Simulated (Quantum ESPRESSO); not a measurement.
AlRh: equation of state with PBEsol

AlRh:

```
Rh Al
1.0
     2.97732    0.00000    0.00000
     0.00000    2.97732    0.00000
     0.00000    0.00000    2.97732
Rh Al
1 1
Direct
  0.50000 0.50000 0.50000
  0.00000 0.00000 0.00000
```

The cell comes from a database or a generator and needn't be the stable form of this composition.

```json
{"Program": "Quantum ESPRESSO 7.5", "Task": "equation of state", "Functional": "PBEsol", "Potentials or basis": "GBRV 1.5 PBEsol", "Cutoff": "612 eV", "Density cutoff": "4898 eV", "k mesh": "9 × 9 × 9", "Occupations": "fermi-dirac, width 0.05 eV", "Spin": "no spin polarisation"}
```

```
Equilibrium volume                      : 13.13 Å³/atom
Bulk modulus                            : 213 GPa
Pressure derivative of the bulk modulus : 4.5
```

Energy against volume, from the lowest point:
```
volume (Å³/atom)  energy (meV/atom)
          12.404              29.33
          12.668              11.28
          12.932               1.80
          13.196               0.00
          13.460               5.06
          13.724              16.27
          13.988              32.97
```

All runs of the series together: 39 s on 2 threads of Arm Neoverse V1, on a shared host.
